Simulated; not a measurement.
YSe: the effect of Hubbard term

Crystal: YSe.

```
Y Se
1.0
     0.00000    2.85150    2.85150
     2.85150    0.00000    2.85150
     2.85150    2.85150    0.00000
Y Se
1 1
Direct
  0.50000 0.50000 0.50000
  0.00000 0.00000 0.00000
```

Alike in all runs:

```yaml
Program: an electronic-structure code
Task: band structure
Functional: LDA
Potentials_or_basis: built-in PAW
Cutoff: "420 eV (not typed: the program's choice for these potentials)"
k_mesh: 8 × 8 × 8
Occupations: fermi-dirac, width 0.05 eV
Spin: no spin polarisation
Path: "[[\"G\", \"X\", \"W\", \"K\", \"G\", \"L\", \"U\", \"W\", \"L\", \"K\"], [\"U\", \"X\"]]"
Points_for_each_segment_of_the_path: 14
Hubbard_projectors: ortho-atomic (the default)
Double_counting: fll (the default)
```

```tsv
Hubbard term	pressure (GPa)
none	-2.7
Y d U = 1 eV	-1.6
Y d U = 2 eV	-0.4
Y d U = 3 eV	?
Y d U = 4 eV	2.3
Y d U = 5 eV	3.8
Y d U = 6 eV	5.3
Y d U = 8 eV	9.1
```

What does the run with Hubbard term Y d U = 3 eV give?

Pressure 0.9 GPa.

Worked out: A parabola through the other rows of the pressure, of slope 1.35 GPa per eV there, gives 0.9 GPa, against the run's 0.9.

Caveats: the PAW data sets come from PBE, with cores solved anew for the run's functional, which leaves a small shift of forces and pressure; U without spin polarisation on a metal has little footing (some runs).

Wall-clock times with 2 atoms in the input: LDA band structure, 2.8 s; LDA+U band structure (7 runs), 2.8 to 3.8 s each. They ran on 2 threads of Arm Neoverse V1. Launch command: `dft run input.yaml --threads 2 --pin off --max-ram 5632MiB --backend cpu --events-out ev --progress --plain --runs-dir out`. Each time covers all that its run computed. The hosts were shared, and the program was a development build.
